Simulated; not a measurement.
TiO2 (C2/m) from a database of computed structures at its r2SCAN geometry, run in a PAW code at 2 levels of theory. No spin polarisation and no zero-point or thermal motion.

The r2SCAN input:
```yaml
crystal:
  lattice:
    - [6.0939110629, -1.8665235821, -0.0046502579]
    - [6.0939110629, 1.8665235821, -0.0046502579]
    - [-1.9144252443, 0.0, 6.275004374]
  atoms:
    - { symbol: Ti, position: [0.8055226983, 0.8055226983, 0.7172865947] }
    - { symbol: Ti, position: [0.1006157277, 0.1006157277, 0.7096265549] }
    - { symbol: Ti, position: [0.1944773017, 0.1944773017, 0.2827134053] }
    - { symbol: Ti, position: [0.8993842723, 0.8993842723, 0.2903734451] }
    - { symbol: O, position: [0.0583338803, 0.0583338803, 0.3705096895] }
    - { symbol: O, position: [0.6384944399, 0.6384944399, 0.705806905] }
    - { symbol: O, position: [0.1329659838, 0.1329659838, 0.0036505234] }
    - { symbol: O, position: [0.9416661197, 0.9416661197, 0.6294903105] }
    - { symbol: O, position: [0.7360085312, 0.7360085312, 0.3469702799] }
    - { symbol: O, position: [0.8670340162, 0.8670340162, 0.9963494766] }
    - { symbol: O, position: [0.2639914688, 0.2639914688, 0.6530297201] }
    - { symbol: O, position: [0.3615055601, 0.3615055601, 0.294193095] }
kpoints:
  mp_grid: { grid: [8, 8, 4] }
  band_path:
    path:
      - [0.0, 0.0, 0.0]
      - [-0.2756488731, 0.2756488731, 0.0]
      - [-0.7243511269, -0.2756488731, 0.0]
      - [-0.5, -0.5, 0.0]
      - [-0.5, -0.5, 0.5]
      - [-0.7382903434, -0.2617096566, 0.5]
      - [-0.2617096566, 0.2617096566, 0.5]
      - [0.0, 0.0, 0.5]
      - [-0.5, 0.0, 0.5]
      - [0.28125, -0.291667, -0.5]
      - [0.125, 0.125, 0.0]
    npoints: 1
hamiltonian:
  xc: r2scan
scf:
  occupations: { method: fixed }
  n_extra_bands: 7
output:
  forces: true
  stress: true
  eigenvalues: true
```

Main results, then, where recorded, the levels near the gap in eV from the Fermi energy (columns number the bands from 0), one row a point of the path (Γ, C, C₂, Y₂, M₂, D, D₂, A, L₂, (0.281, -0.292, -1/2), Y₂–Γ (0.75)):
```
Crystal: 12 atoms, lattice volume = 142.716 Å³
Symmetry: 4 space group operations
Space group: C2/m (ITA 12)
```
```
Basis set: ecut = 500 eV, 3621 PW (Γ)
k-points: 78 of 256
SCF 1 converged in 9 iterations: F = -14585.307429 eV  dr2 = 8.37e-8
Free energy (F): -14585.307429 eV
Fermi energy:    6.122012 eV
--- Forces (eV/Å), atoms counted from 1 ---
  atom   1  Ti    -0.00021      0.00000      0.00020
  atom   2  Ti      0.00012      0.00000    -0.00161
  atom   3  Ti      0.00021      0.00000    -0.00020
  atom   4  Ti    -0.00012      0.00000      0.00161
  atom   5  O       0.00085      0.00000    -0.00002
  atom   6  O       0.00021      0.00000      0.00026
  atom   7  O       0.00022      0.00000      0.00154
  atom   8  O     -0.00085      0.00000      0.00002
  atom   9  O     -0.00015      0.00000      0.00013
  atom  10  O     -0.00022      0.00000    -0.00154
  atom  11  O       0.00015      0.00000    -0.00013
  atom  12  O     -0.00021      0.00000    -0.00026
--- Stress (GPa, compression-positive) ---
        0.008614       0.000000       0.002065
        0.000000       0.004729       0.000000
        0.002063       0.000000       0.020881
  P = ⅓ Tr σ = 0.0114 GPa (0.114 kbar)
```
```tsv
band_45	band_46	band_47	band_48	band_49	band_50
-0.746	-0.365	-0.205	3.211	3.583	3.786
-0.451	-0.267	-0.122	3.405	3.704	4.085
-0.451	-0.267	-0.122	3.405	3.704	4.085
-0.625	-0.415	-0.133	3.373	3.408	3.935
-0.397	-0.232	-0.216	3.486	3.600	3.761
-0.486	-0.151	0.006	3.615	3.654	3.898
-0.486	-0.151	0.006	3.615	3.654	3.898
-0.645	-0.631	-0.451	3.331	3.605	3.787
-0.546	-0.096	-0.011	3.654	3.694	3.941
-0.441	-0.151	0.011	3.591	3.679	3.886
-0.731	-0.395	-0.189	3.224	3.571	3.769
```

The r2SCAN gap is indirect, 3.20 eV (k = (0.281, -0.292, -1/2) to Γ), below the direct gap of 3.41 eV at Y₂–Γ (0.75 of the way from Y₂).

Q: In the first input these blocks are replaced (the band path and keys that only write files left aside):
```yaml
kpoints:
  mp_grid: { grid: [4, 4, 2] }
hamiltonian:
  xc: pbe0
```
What comes out?

A:
```
Basis set: ecut = 420 eV, 2797 PW (Γ)
k-points: 14 of 32
SCF 1 stopped early in 5 iterations: F = -14555.037087 eV  dr2 = 3.91e-5
Exchange kernel: α = 0.2500, full range, Wigner–Seitz truncation, v(0) = 9168.8636 eV·Å³, q-mesh 4×4×2
SCF 2 stopped early in 7 iterations: F = -14553.628919 eV  dr2 = 2.52e-5
hybrid outer 1: dexx = +1.631e-1 eV, tail = 4.70e-4 eV
SCF 3 converged in 9 iterations: F = -14553.628767 eV  dr2 = 3.61e-9
hybrid outer 2: dexx = +5.368e-5 eV, tail = 2.97e-7 eV, Δε = 1.22e-2 eV, ΔF = 2.06e-2 eV/Å
SCF 4 converged in 3 iterations: F = -14553.628771 eV  dr2 = 2.14e-9
hybrid outer 3: dexx = +4.756e-8 eV, tail = 5.76e-9 eV, Δε = 2.57e-4 eV, ΔF = 5.78e-4 eV/Å
Free energy (F): -14553.628771 eV
Fermi energy:    5.095047 eV
--- Forces (eV/Å), atoms counted from 1 ---
  atom   1  Ti    -0.00606      0.00000      0.27640
  atom   2  Ti    -0.05960      0.00000      0.06166
  atom   3  Ti      0.00606      0.00000    -0.27640
  atom   4  Ti      0.05960      0.00000    -0.06166
  atom   5  O     -0.08764      0.00000      0.01838
  atom   6  O       0.10063      0.00000      0.01876
  atom   7  O       0.06814      0.00000      0.17777
  atom   8  O       0.08764      0.00000    -0.01838
  atom   9  O       0.07308      0.00000    -0.03824
  atom  10  O     -0.06814      0.00000    -0.17777
  atom  11  O     -0.07308      0.00000      0.03824
  atom  12  O     -0.10063      0.00000    -0.01876
--- Stress (GPa, compression-positive) ---
       -2.358095       0.000000      -0.123228
        0.000000      -1.961017       0.000000
       -0.123229       0.000000      -3.211285
  P = ⅓ Tr σ = -2.5101 GPa (-25.101 kbar)
```
```tsv
band_45	band_46	band_47	band_48	band_49	band_50
-0.797	-0.403	-0.203	5.151	5.558	5.735
-0.498	-0.295	-0.141	5.350	5.681	6.125
-0.498	-0.295	-0.141	5.350	5.681	6.125
-0.665	-0.450	-0.130	5.341	5.374	5.884
-0.417	-0.244	-0.218	5.420	5.583	5.783
-0.518	-0.168	0.007	5.618	5.632	5.909
-0.518	-0.168	0.007	5.618	5.632	5.909
-0.694	-0.683	-0.492	5.240	5.566	5.770
-0.583	-0.103	-0.018	5.651	5.683	5.954
-0.469	-0.168	0.014	5.591	5.661	5.897
-0.781	-0.434	-0.188	5.165	5.548	5.714
```
PBE0 gives an indirect gap of 5.14 eV, from k = (0.281, -0.292, -1/2) to Γ; the least direct gap is 5.35 eV at Y₂–Γ (0.75 of the way from Y₂). With the atoms held, the mean pressure is -2.5 GPa (compression positive). (The program warns that its thresholds are loose for a hybrid's stress.)

The hybrids run on coarser meshes, which limits their stresses and small splittings of levels.

Totals of different functionals can't be compared.

Wall times with 12 atoms in the input: r2SCAN single point, 9.2 s; PBE band structure, 14 s; r2SCAN relaxation, 16 s; PBE relaxation, 23 s; PBE0 single point, 52 s. They ran on one NVIDIA H100 GPU, with 2 threads of AMD EPYC 7R13 (Zen 3). The times give a sense of scale, and aren't a controlled comparison. The hosts were shared, so the times are rough. The program was a development build.
